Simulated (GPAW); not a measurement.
# AlAs (P6_3mc) in GPAW: equation of state

How stiff is AlAs in PBE, and what volume does it want? The cell is scaled to several volumes.

Program: GPAW 26.7.0. These are calculated values, not measurements. Logs are shortened: lines on timing, memory, paths and dates and some standing lists are left out, and cuts for length are marked. The log counts tension as positive stress, the text compression.

## (1) Starting point

It takes space group P6_3mc (No. 186, hexagonal). The conventional cell has a = 4.002 Å, b = 4.002 Å, c = 6.578 Å, α = 90.00°, β = 90.00°, γ = 120.00°. As (site symmetry 3m) has 4 Al at 2.45 to 2.46 Å as nearest neighbours. Around Al (site symmetry 3m) lie 4 As at 2.45 to 2.46 Å.

Measurements of this composition are mostly on another form, of space group No. 216.

## (2) Equation of state, PBE

Input file run.py:

```python
from ase import Atoms
from ase.eos import EquationOfState
from ase.io import Trajectory
from ase.units import GPa
from gpaw import GPAW, PW

atoms = Atoms(['As', 'As', 'Al', 'Al'],
              cell=[[4.002394052, 0.0, 0.0],
                    [-2.001197026, 3.466174925, 0.0],
                    [0.0, 0.0, 6.577805]],
              scaled_positions=[[0.6666666667, 0.3333333333, 0.875317],
                                [0.3333333333, 0.6666666667, 0.375317],
                                [0.6666666667, 0.3333333333, 0.500683],
                                [0.3333333333, 0.6666666667, 0.000683]],
              pbc=True)

traj = Trajectory('eos.traj', 'w')
volumes, energies = [], []
for x in [0.94, 0.96, 0.98, 1.0, 1.02, 1.04, 1.06]:
    a = atoms.copy()
    a.set_cell(atoms.cell * x**(1 / 3), scale_atoms=True)
    calc = GPAW(mode=PW(600),
                xc='PBE',
                kpts={'size': (8, 8, 4), 'gamma': True},
                occupations={'name': 'fermi-dirac', 'width': 0.05},
                nbands=18,
                convergence={'density': 1e-05, 'energy': 1e-05},
                maxiter=150,
                txt=f'eos-{x:.2f}.txt')
    a.calc = calc
    energies.append(a.get_potential_energy(force_consistent=True))
    volumes.append(a.get_volume())
    p = -a.get_stress()[:3].mean() / GPa
    calc.write(f'eos-{x:.2f}.gpw')
    traj.write(a)
    print(f'{x:.2f} {volumes[-1]:10.4f} A^3 {energies[-1]:14.6f} eV {p:9.3f} GPa', flush=True)

v0, e0, B = EquationOfState(volumes, energies, eos='birchmurnaghan').fit()
print(f'V0 = {v0:.4f} A^3, E0 = {e0:.6f} eV, B0 = {B / GPa:.2f} GPa')
```

Potentials or basis: GPAW PAW data sets (gpaw-data 1.2.1), pw.

Launch:

```
$ OMP_NUM_THREADS=1 python run.py
```

Standard output:

```text
__  _  _
 | _ |_)|_||  |
 |__||  | ||/\| - 26.7.0

Input parameters:
  mode=PW(ecut=600.0),
  convergence={'density': 1e-05, 'energy': 1e-05},
  kpts=MonkhorstPack(size=(8, 8, 4), gamma=True),
  maxiter=150,
  nbands=18,
  occupations=Occupations(name='fermi-dirac', width=0.05),
  xc=XC(name='PBE')

Diagonalizing LCAO Hamiltonian
Converting LCAO to pw mode

            As

            Al
        As

        Al

Atoms  # Å, Bohr magnetons
|   | symbol |         x |        y |        z |    initial magnetic moments |
|---|--------|-----------|----------|----------|-----------------------------|
| 0 |     As |  1.960345 | 1.131806 | 5.640128 | ( 0.0000,  0.0000,  0.0000) |
| 1 |     As | -0.000000 | 2.263611 | 2.418365 | ( 0.0000,  0.0000,  0.0000) |
| 2 |     Al |  1.960345 | 1.131806 | 3.226164 | ( 0.0000,  0.0000,  0.0000) |
| 3 |     Al | -0.000000 | 2.263611 | 0.004401 | ( 0.0000,  0.0000,  0.0000) |

Unit cell  # Å
| periodic |         x |        y |        z |  lengths |     angles |
|----------|-----------|----------|----------|----------|------------|
|      yes |  3.920690 | 0.000000 | 0.000000 | 3.920690 |  90.000000 |
|      yes | -1.960345 | 3.395417 | 0.000000 | 3.920690 |  90.000000 |
|      yes |  0.000000 | 0.000000 | 6.443526 | 6.443526 | 120.000000 |

Number of symmetries: 6
Symmetry operations  # r_c * U_cc + t_c -> r_c
|   | kind |            matrix            |
|---|------|------------------------------|
| 0 |  σ   |  1, 1, 0,  0,-1, 0,  0, 0, 1 |
| 1 |  E   |  1, 0, 0,  0, 1, 0,  0, 0, 1 |
| 2 |  C3  |  0, 1, 0, -1,-1, 0,  0, 0, 1 |
| 3 |  σ   |  0,-1, 0, -1, 0, 0,  0, 0, 1 |
| 4 |  σ   | -1, 0, 0,  1, 1, 0,  0, 0, 1 |
| 5 |  C3  | -1,-1, 0,  1, 0, 0,  0, 0, 1 |

BZ-sampling:
  Number of BZ points: 256
  Number of IBZ points: 35

  Monkhorst-Pack size: [8, 8, 4]
  Monkhorst-Pack shift: [0.0625, 0.0625, 0.125]

K-points  # in reciprocal-cell coordinates
|     |                                coordinates |     weight |
|-----|--------------------------------------------|------------|
|   0 | (  0.00000000,   0.00000000,   0.00000000) | 0.00390625 |
|   1 | (  0.00000000,   0.00000000,   0.25000000) | 0.00781250 |
|   2 | (  0.00000000,   0.00000000,   0.50000000) | 0.00390625 |
|   3 | (  0.12500000,   0.00000000,  -0.25000000) | 0.02343750 |
|   4 | (  0.12500000,   0.00000000,   0.00000000) | 0.02343750 |
|   5 | (  0.12500000,   0.00000000,   0.25000000) | 0.02343750 |
|   6 | (  0.12500000,   0.00000000,   0.50000000) | 0.02343750 |
|   7 | (  0.25000000,  -0.12500000,   0.00000000) | 0.02343750 |
|   8 | (  0.25000000,  -0.12500000,   0.25000000) | 0.04687500 |
|   9 | (  0.25000000,  -0.12500000,   0.50000000) | 0.02343750 |
| ... |                                            |            |
|  34 | (  0.50000000,   0.50000000,   0.50000000) | 0.01171875 |

Plane wave coefficients: 2884
Cutoff: 600.0 eV

Spin-components: 1 (collinear spins)
Bands:           18
Projectors:      20
Spin-degeneracy: 2
Datatype:        complex128

Parallelization:
  kpt:    1
  domain: 1
  band:   1

Density:
  Valence electrons: 16.0
  Components: 1
  Grid points: [24 24 40]
  Charge: 0.0  # |e|

Potential:
  Grid points: [24 24 40]

species:
  As:
    name:    Arsenic
    Z:       33.0
    valence: 5
    core:    28
    charge:  0.0  # [|e|]
    compensation charges:
      type: gauss
      rc: 0.33  # [Å]
      lmax: 2
    cutoffs:
      filter: 1.87  # [Å]
      core: 2.96  # [Å]
    projectors
    | kind |    occ | energy [eV] | rcut [Å] |
    |------|--------|-------------|----------|
    |   4s |  2.000 |     -14.487 |    1.058 |
    |   4p |  3.000 |      -5.196 |    1.058 |
    |    s |        |      12.725 |    1.058 |
    |    p |        |      22.016 |    1.058 |
    |    d |        |       0.000 |    1.058 |

    Using partial waves for As as LCAO basis

  Al:
    name:    Aluminium
    Z:       13.0
    valence: 3
    core:    10
    charge:  0.0  # [|e|]
    compensation charges:
      type: gauss
      rc: 0.34  # [Å]
      lmax: 2
    cutoffs:
      filter: 1.91  # [Å]
      core: 2.36  # [Å]
    projectors
    | kind |    occ | energy [eV] | rcut [Å] |
    |------|--------|-------------|----------|
    |   3s |  2.000 |      -7.753 |    1.085 |
    |   3p |  1.000 |      -2.712 |    1.085 |
    |    s |        |      19.459 |    1.085 |
    |    p |        |      24.499 |    1.085 |
    |    d |        |       0.000 |    1.085 |

    Using partial waves for Al as LCAO basis

Reference energy: -136212.793730  # eV

eigensolver:
  PPCG
  Converge bands: occupied
  niter=2

density mixing:
  MSR1-Mixer
  Pratt-step length: 0.05
  Maximum mixing coefficient: 0.75
  Old densities: 10
  SVD Regularization: 0.005
  Good broyden scale: 1.0
  Trust region scale: 1.0
  Backstep threshold: 4.0
  History deletion threshold: 6.0
  Fourier metric: weight=20.0, sigma=0.015

occupation numbers:
  Fermi-Dirac:
    width: 0.0500  # eV

poisson solver:
  ecut: 4800.0  # eV

xc functional:
  name: PBE with 2 nearest neighbor stencil

convergence criteria:
- Maximum integral of absolute [dens]ity change: 1e-05 electrons / valence electron
- Maximum [total energy] change in last 3 cyles: 1e-05 eV / valence electron
- Maximum integral of absolute [eigenst]ate change: 4e-08 eV^2 / valence electron
maximum number of iterations: 150

SCF iterations
|iter     | |      energy | eigst |  dens |
|---------|-|-------------|-------|-------|
|iter:   1| |  -18.787524 | -0.42 |       |
|iter:   2| |  -18.738063 | -2.57 | -0.82 |
|iter:   3| |  -18.516940 | -1.93 | -0.85 |
|iter:   4| |  -18.519590 | -3.29 | -1.47 |
|iter:   5| |  -18.520183 | -4.42 | -2.00 |
|iter:   6| |  -18.520215 | -5.90 | -2.75 |
|iter:   7| |  -18.520217c| -7.43c| -3.65 |
|iter:   8| |  -18.520217c| -8.21c| -4.08 |
|iter:   9| |  -18.520217c| -8.27c| -4.66 |
|iter:  10| |  -18.520217c| -9.01c| -5.30c|

Converged in 10 steps
Energy contributions relative to reference atoms: (reference = -136212.793730)

Energy contributions:
  Kinetic:          51.254769
  Coulomb:         -44.537493
  Zero:             -0.037227
  External:          0.000000
  Xc:              -25.200267
  Entropy:          -0.000000
  Spinorbit:         0.000000
  ----------------------------
  Free energy:     -18.520217
  Extrapolated:    -18.520217

dipole moment: (-0.000008, -0.000008, -7.061354)  # |e|*Ang

Fermi level: 5.768
Eigenvalues  # (at kpt = [0.000, 0.000, 0.000])
| band index |      eig [eV] | occ [0-2] |
|------------|---------------|-----------|
|          0 |        -7.376 |     2.000 |
|          1 |        -5.823 |     2.000 |
|          2 |        -1.024 |     2.000 |
|          3 |         3.896 |     2.000 |
|          4 |         3.896 |     2.000 |
|          5 |         4.797 |     2.000 |
[... 8 lines left out ...]
|         14 |        10.657 |     0.000 |
|         15 |        12.216 |     0.000 |
|        ... |               |           |
|         17 |        13.350 |     0.000 |

Gap: 1.694 eV
Transition (v -> c):
  (s=0, k=0, n=7, [0.00, 0.00, 0.00]) -> (s=0, k=32, n=8, [0.50, 0.50, 0.00])
Direct/indirect transitions are different
Direct gap: 1.984 eV
Transition at: (s=0, k=0, n=7, [0.00, 0.00, 0.00])

Stress tensor  # eV/Ang^3
|         x |         y |         z |
|-----------|-----------|-----------|
| -0.049138 | -0.000000 |  0.000000 |
| -0.000000 | -0.049138 |  0.000000 |
|  0.000000 |  0.000000 | -0.049059 |

# Writing to eos-0.94.gpw (mode='')
```

Wall time 4 min (1 thread of Arm Neoverse V1, shared host); peak memory 0.32 GiB.

What came out:

| Item | Value |
| --- | --- |
| Equilibrium volume | 23.59 Å³/atom |
| Bulk modulus at fixed shape and positions | 67 GPa |
| Pressure derivative of the bulk modulus | 4.3 |

Energy against volume, from the lowest point:
```
volume (Å³/atom)  energy (meV/atom)
          21.445              48.29
          21.901              28.77
          22.357              14.69
          22.813               5.52
          23.270               0.76
          23.726               0.00
          24.182               2.84
```

Caveat: the cell was scaled at fixed shape and fractional positions, which overstates the stiffness of a crystal with free parameters, most of all of layers and chains.
